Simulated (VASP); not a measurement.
# Si4C4Cl in VASP: single point with PBE

Aim: the single point of Si4C4Cl with PBE.

All numbers are computed with VASP 6.6.1; they aren't measurements. Logs are shortened: lines on timing, memory, paths and dates and some standing lists are left out, and cuts for length are marked.

### Step 1. The cell of the first run

The cell holds a slab with vacuum, 9 atoms: a = 3.092 Å, b = 3.092 Å, c = 23.734 Å, α = 90.00°, β = 90.00°, γ = 120.00°.

### Step 2. Single point, PBE, collinear spin

INCAR

```
SYSTEM = Si4C4Cl
PREC     = Accurate       ! precision mode
ENCUT    = 520            ! plane-wave cutoff, eV
EDIFF    = 1E-6           ! SCF threshold, eV
ISMEAR   = 0              ! smearing method
SIGMA    = 0.05           ! smearing width, eV
LREAL    = .FALSE.        ! projectors in reciprocal space
LASPH    = .TRUE.         ! aspherical terms in the spheres
NELM     = 200            ! most SCF steps
ALGO     = Normal         ! electronic algorithm
ISIF     = 2              ! what is computed and relaxed
LWAVE    = .FALSE.        ! write WAVECAR
LCHARG   = .TRUE.         ! write CHGCAR
ISPIN    = 2              ! spin polarisation
MAGMOM   = 0 0 0 0 0 0 0 0 1 ! initial moments
LORBIT   = 11             ! projections on sites
LDIPOL   = .TRUE.       
IDIPOL   = 3            
DIPOL    = 0.5 0.5 0.371
GGA      = PE             ! functional
LELF     = .TRUE.         ! ELF
LVHAR    = .TRUE.       
LVACPOTAV= .TRUE.       
NBANDS   = 34             ! bands
ISYM     = 0            
GGA_COMPAT= .FALSE.      
NELMDL   = -8
```

KPOINTS

```
Automatic mesh
0
G
  9 9 1
  0 0 0
```

POSCAR

```
Si4C4Cl
1.0
    3.0920147208      0.0000000000      0.0000000000
   -1.5460073604      2.6777632971      0.0000000000
    0.0000000000      0.0000000000     23.7337106667
C Si Cl
4 4 1
Direct
    0.3333333333      0.6666666666      0.1685366463
    0.6666666667      0.3333333333      0.2754272413
    0.3333333333      0.6666666666      0.3835926047
    0.6666666667      0.3333333333      0.4915765751
    0.6666666667      0.3333333333      0.1950728568
    0.3333333333      0.6666666666      0.3019634518
    0.6666666667      0.3333333333      0.4085741933
    0.3333333333      0.6666666666      0.5154571419
    0.3333333333      1.1666666667      0.5962381517
```

Potentials or basis: VASP PAW PBE potentials, release 64 (C, Si, Cl).

On the command line:

```sh
cat potpaw_PBE.64/C/POTCAR potpaw_PBE.64/Si/POTCAR potpaw_PBE.64/Cl/POTCAR > POTCAR
mpirun -np 1 vasp_std > vasp.out
```

OUTCAR:

```text
SYSTEM = Si4C4Cl
   PREC = Accurate
   ENCUT = 520
   EDIFF = 1E-6
   ISMEAR = 0
   LREAL = .FALSE.
   LASPH = .TRUE.
   NELM = 200
   ISIF = 2
   ISPIN = 2
   LORBIT = 11
   GGA = PE
   ISYM = 0
   NELMDL = -8

 ion  position               nearest neighbor table
   1  0.333  0.667  0.169-   5 1.89   5 1.89   5 1.89
   2  0.667  0.333  0.275-   6 1.89   6 1.89   6 1.89   5 1.91
   3  0.333  0.667  0.384-   7 1.88   7 1.88   7 1.88   6 1.94
   4  0.667  0.333  0.492-   8 1.87   8 1.87   8 1.87   7 1.97
   5  0.667  0.333  0.195-   1 1.89   1 1.89   1 1.89   2 1.91   6 3.10   6 3.10   6 3.10
   6  0.333  0.667  0.302-   2 1.89   2 1.89   2 1.89   3 1.94   7 3.10   7 3.10   7 3.10   5 3.10
                             5 3.10   5 3.10
   7  0.667  0.333  0.409-   3 1.88   3 1.88   3 1.88   4 1.97   6 3.10   6 3.10   6 3.10   8 3.10
                             8 3.10   8 3.10
   8  0.333  0.667  0.515-   4 1.87   4 1.87   4 1.87   9 2.46   9 2.46   7 3.10   7 3.10   7 3.10

   9  0.333  0.167  0.596-   8 2.46   8 2.46

IMPORTANT INFORMATION: All symmetrisations will be switched off!
NOSYMM: (Re-)initialisation of all symmetry stuff for point group C_1.

----------------------------------------------------------------------------------------

                                     Primitive cell

  volume of cell :     196.5076

  direct lattice vectors                    reciprocal lattice vectors
     3.092014721  0.000000000  0.000000000     0.323413725  0.186723001  0.000000000
    -1.546007360  2.677763297  0.000000000     0.000000000  0.373446003  0.000000000
     0.000000000  0.000000000 23.733710667     0.000000000  0.000000000  0.042134162

  length of vectors
     3.092014721  3.092014721 23.733710667     0.373446003  0.373446003  0.042134162

  position of ions in fractional coordinates (direct lattice)
     0.333333333  0.666666667  0.168536646
     0.666666667  0.333333333  0.275427241
     0.333333333  0.666666667  0.383592605
     0.666666667  0.333333333  0.491576575
     0.666666667  0.333333333  0.195072857
     0.333333333  0.666666667  0.301963452
     0.666666667  0.333333333  0.408574193
     0.333333333  0.666666667  0.515457142
     0.333333333  0.166666667  0.596238152

  ion indices of the primitive-cell ions
   primitive index   ion index
                 1           1
                 2           2
                 3           3
                 4           4
                 5           5
                 6           6
                 7           7
                 8           8
                 9           9

----------------------------------------------------------------------------------------

 KPOINTS: Automatic mesh

Automatic generation of k-mesh.
 Grid dimensions read from file:
 generate k-points for:    9    9    1

 Generating k-lattice:

  Cartesian coordinates                     Fractional coordinates (reciprocal lattice)
     0.035934858  0.020747000  0.000000000     0.111111111  0.000000000  0.000000000
     0.000000000  0.041494000  0.000000000     0.000000000  0.111111111  0.000000000
     0.000000000  0.000000000  0.042134162     0.000000000  0.000000000  1.000000000

  Length of vectors
     0.041494000  0.041494000  0.042134162

  Shift w.r.t. Gamma in fractional coordinates (k-lattice)
     0.000000000  0.000000000  0.000000000

 Subroutine IBZKPT returns following result:
 ===========================================

 Found     41 irreducible k-points:

 Following reciprocal coordinates:
            Coordinates               Weight
  0.000000  0.000000  0.000000      1.000000
  0.111111  0.000000  0.000000      2.000000
  0.000000  0.111111  0.000000      2.000000
 -0.111111  0.111111  0.000000      2.000000
  0.222222  0.000000  0.000000      2.000000
  0.000000  0.222222  0.000000      2.000000
[... 16 lines left out ...]
  0.333333  0.111111  0.000000      2.000000
 -0.111111  0.444444  0.000000      2.000000
 [... further k-points ...]
   k-points           NKPTS =     41   k-points in BZ     NKDIM =     41   number of bands    NBANDS=     34
   number of dos      NEDOS =    301   number of ions     NIONS =      9
   total plane-waves  NPLWV = 103680
   dimension x,y,z NGX =    24 NGY =   24 NGZ =  180
   dimension x,y,z NGXF=    48 NGYF=   48 NGZF=  360
   ions per type =               4   4   1
   NGX,Y,Z   is equivalent  to a cutoff of  12.90, 12.90, 12.61 a.u.
   NGXF,Y,Z  is equivalent  to a cutoff of  25.81, 25.81, 25.22 a.u.
 SYSTEM =  Si4C4Cl
   PREC   = accura    normal or accurate (medium, high low for compatibility)
   ISTART =      0    job   : 0-new  1-cont  2-samecut
   ICHARG =      2    charge: 1-file 2-atom 10-const
   ISPIN  =      2    spin polarized calculation?
   LNONCOLLINEAR =      F non collinear calculations
   LSORBIT =      F    spin-orbit coupling
   LASPH  =      T    aspherical Exc in radial PAW
   ENCUT  =  520.0 eV  38.22 Ry    6.18 a.u.   5.75  5.75 44.13*2*pi/ulx,y,z
   NELM   =    200;   NELMIN=  2; NELMDL= -8     # of ELM steps
   EDIFF  = 0.1E-05   stopping-criterion for ELM
   LREAL  =      F    real-space projection
   EDIFFG = 0.1E-04   stopping-criterion for IOM
   NSW    =      0    number of steps for IOM
   IBRION =     -1    ionic relax: 0-MD 1-quasi-New 2-CG
   NFREE  =      0    steps in history (QN), initial steepest desc. (CG)
   ISIF   =      2    stress and relaxation
   ISYM   =      0    0-nonsym 1-usesym 2-fastsym
   POTIM  = 0.5000    time-step for ionic-motion
   TEBEG  =    0.0;   TEEND  =   0.0 temperature during run
   PSTRESS=    0.0 pullay stress
   NELECT =      39.0000    total number of electrons
   NUPDOWN=      -1.0000    fix difference up-down
   EMIN   =  10.00;   EMAX   =-10.00  energy-range for DOS
   EFERMI =   0.00;   METHOD = LEGACY
   ISMEAR =     0;   SIGMA  =   0.05  broadening in eV -4-tet -1-fermi 0-gaus
   EFERMI_NEDOS =   21; number of points for ismear=-14 and -15
   IALGO  =     38    algorithm
   IMIX   =      4    mixing-type and parameters
     AMIX     =   0.40;   BMIX     =  1.00
     AMIX_MAG =   1.60;   BMIX_MAG =  1.00
  volume/ion in A,a.u.               =      21.83       147.34
  Fermi-wavevector in a.u.,A,eV,Ry     =   0.954926  1.804549 12.406941  0.911884
  Thomas-Fermi vector in A             =   2.083718
   LORBIT       =     11    0 simple, 1 ext, 2 COOP (PROOUT), +10 PAW based schemes
   GGA     = PE    functional components
   LHFCALC =     F    Hartree Fock is set to
   AEXX    =    0.0000 exact exchange contribution
   IVDW    =     0    specifies the selected vdW correction
   LEPSILON=     F    determine dielectric tensor
   LRPA    =     F    only Hartree local field effects (RPA)
 spin polarized calculation
 Gauss-broadening in eV      SIGMA  =   0.05
  energy-cutoff  :      520.00
  volume of cell :      196.51
 maximum number of plane-waves:      5306
   NGX = 11   NGY = 11   NGZ = 89

 dipolmoment           0.000000      0.000000     -0.005340 electrons x Angstroem

 number of electron      39.0000003 magnetization       0.9934149

 dipolmoment           0.000000      0.000000      0.040864 electrons x Angstroem

 Free energy of the ion-electron system (eV)
  ---------------------------------------------------
  ext. energy  EPLUGINS =         0.00000000
  ---------------------------------------------------
  free energy    TOTEN  =       -59.84418987 eV

  energy without entropy =      -59.84386553  energy(sigma->0) =      -59.84402770

 E-fermi :   1.2016     XC(G=0):  -6.2793

 val. band max:        1.1817771030   @ k =   0.0000   0.0000   0.0000
 cond. band min:       1.2206293276   @ k =   0.0000   0.0000   0.0000
 fundamental gap:      0.0388522245
 Fermi energy:         1.2015887813

 spin component 1

 k-point     1 :       0.0000    0.0000    0.0000
  band No.  band energies     occupation
      1     -15.2025      1.00000
      2     -14.7042      1.00000
      3     -13.7403      1.00000
      4     -12.5305      1.00000
      5     -11.6803      1.00000
      6      -7.2162      1.00000
[... 23 lines left out ...]
     30       7.6155      0.00000
     31       7.7478      0.00000

 k-point     2 :       0.1111    0.0000    0.0000
  band No.  band energies     occupation
      1     -15.0315      1.00000
      2     -14.5062      1.00000
      3     -13.5481      1.00000
      4     -12.3496      1.00000
      5     -11.4960      1.00000
      6      -7.0448      1.00000
[... 740 lines left out ...]
 k-point    24 :      -0.1111    0.4444    0.0000
  band No.  band energies     occupation
      1     -13.4642      1.00000
      2     -12.2771      1.00000
      3     -11.4773      1.00000
      4     -10.5394      1.00000
      5      -9.7687      1.00000
      6      -7.2584      1.00000
[... 23 lines left out ...]
     30       8.9606      0.00000
     31       9.5911      0.00000

 [... further k-points ...]

 spin component 2

 k-point     1 :       0.0000    0.0000    0.0000
  band No.  band energies     occupation
      1     -15.1903      1.00000
      2     -14.6285      1.00000
      3     -13.6251      1.00000
      4     -12.3977      1.00000
      5     -11.3927      1.00000
      6      -7.0890      1.00000
[... 23 lines left out ...]
     30       7.6370      0.00000
     31       7.8152      0.00000

 k-point     2 :       0.1111    0.0000    0.0000
  band No.  band energies     occupation
      1     -15.0201      1.00000
      2     -14.4304      1.00000
      3     -13.4330      1.00000
      4     -12.2188      1.00000
      5     -11.1985      1.00000
      6      -6.9183      1.00000
[... 740 lines left out ...]
 k-point    24 :      -0.1111    0.4444    0.0000
  band No.  band energies     occupation
      1     -13.4537      1.00000
      2     -12.2037      1.00000
      3     -11.3684      1.00000
      4     -10.4590      1.00000
      5      -9.2583      1.00000
      6      -7.2356      1.00000
[... 23 lines left out ...]
     30       9.2014      0.00000
     31       9.8521      0.00000

 [... further k-points ...]

 [bands above 31 left out]

------------------------ aborting loop because EDIFF is reached ----------------------------------------

  FORCE on cell =-STRESS in cart. coord.  units (eV):
  Direction    XX          YY          ZZ          XY          YZ          ZX
  --------------------------------------------------------------------------------------
  -------------------------------------------------------------------------------------
  Total        3.1156705      1.1499817     -1.3595935      1.7023531     -1.4569872     -2.5235811
  in kB       25.4028668      9.3760980    -11.0851169     13.8797247    -11.8791930    -20.5754082
  external PRESSURE =       7.8979493 kB  Pullay stress =       0.0000000 kB

 VOLUME and BASIS-vectors are now :
 -----------------------------------------------------------------------------
  energy-cutoff  :      520.00
  volume of cell :      196.51
      direct lattice vectors                 reciprocal lattice vectors
     3.092014721  0.000000000  0.000000000     0.323413725  0.186723001  0.000000000
    -1.546007360  2.677763297  0.000000000     0.000000000  0.373446003  0.000000000
     0.000000000  0.000000000 23.733710667     0.000000000  0.000000000  0.042134162

 POSITION                                       TOTAL-FORCE (eV/Angst)
 -----------------------------------------------------------------------------------
     -0.00000      1.78518      4.00000         0.000345      0.000198      2.455457
      1.54601      0.89259      6.53691         0.000806      0.000467      0.542676
     -0.00000      1.78518      9.10408         0.031846      0.018386     -0.819612
      1.54601      0.89259     11.66694         0.647270      0.373702     -2.206919
      1.54601      0.89259      4.62980         0.000177      0.000102     -2.709325
     -0.00000      1.78518      7.16671         0.022175      0.012802     -0.002650
      1.54601      0.89259      9.69698         0.192714      0.111263      0.952473
     -0.00000      1.78518     12.23371        -0.140581     -0.081165      1.798796
      0.77300      0.44629     14.15094        -0.754752     -0.435756     -0.010896
 -----------------------------------------------------------------------------------
    total drift:                               -0.000065     -0.000037     -0.000043

  FREE ENERGIE OF THE ION-ELECTRON SYSTEM (eV)
  ---------------------------------------------------
  free  energy   TOTEN  =       -59.8441898703 eV

  energy  without entropy=      -59.8438655261  energy(sigma->0) =      -59.84402770

 vacuum level on the upper side and lower side of the slab         7.700         6.809

 total charge

# of ion       s       p       d       tot
------------------------------------------
    1        0.863   1.536   0.000   2.398
    2        0.842   1.684   0.000   2.526
    3        0.838   1.695   0.000   2.533
    4        0.847   1.684   0.000   2.531
    5        0.707   0.966   0.000   1.673
    6        0.707   0.948   0.000   1.654
    7        0.710   0.955   0.000   1.665
    8        0.706   0.859   0.000   1.565
    9        1.620   3.493   0.000   5.113
--------------------------------------------------
tot          7.839  13.819   0.000  21.659

 magnetization (x)

# of ion       s       p       d       tot
------------------------------------------
    1        0.048   0.331   0.000   0.379
    2        0.009   0.059   0.000   0.068
    3        0.001   0.013   0.000   0.014
    4        0.000   0.006   0.000   0.006
    5       -0.003  -0.010   0.000  -0.013
    6        0.002   0.005   0.000   0.007
    7        0.000   0.000   0.000   0.001
    8        0.000   0.000   0.000   0.000
    9        0.000   0.009   0.000   0.009
--------------------------------------------------
tot          0.058   0.414   0.000   0.471
```

Wall time 40 min (1 thread of Intel Xeon 8259CL, shared host); peak memory 0.64 GiB.

Results:

| Quantity | Value |
| --- | --- |
| Free energy | -59.8442 eV |
| Largest force | 2.709 eV/Å |
| Band gap on the k mesh | 0.04 eV |
| Net moment | 0.99 μB per cell |
| Site moments | C +0.38, +0.07, +0.01 (each value once); Si -0.01, +0.01, +0.00 (each value once); Cl +0.01 μB |
| Valence electrons inside the program's atomic spheres | C 2.40, 2.53 (each value once); Si 1.67, 1.65, 1.56 (each value once); Cl 5.11 |

Forces in eV/Å, atoms in the order of the input:
```
C    0.000  0.000  2.455
C    0.001  0.000  0.543
C    0.032  0.018 -0.820
C    0.647  0.374 -2.207
Si   0.000  0.000 -2.709
Si   0.022  0.013 -0.003
Si   0.193  0.111  0.952
Si  -0.141 -0.081  1.799
Cl  -0.755 -0.436 -0.011
```

Levels at points of the mesh, in eV from the valence-band top:
Spin up:
```csv
k point,band 18,band 19,band 20,band 21,band 22,band 23
"(0.00, 0.00, 0.00)",-0.45,-0.45,0.00,4.06,4.19,4.97
```
Spin down:
| k point | band 17 | band 18 | band 19 | band 20 | band 21 | band 22 |
| --- | --- | --- | --- | --- | --- | --- |
| (0.00, 0.00, 0.00) | -0.11 | -0.07 | -0.07 | 0.04 | 4.09 | 4.24 |
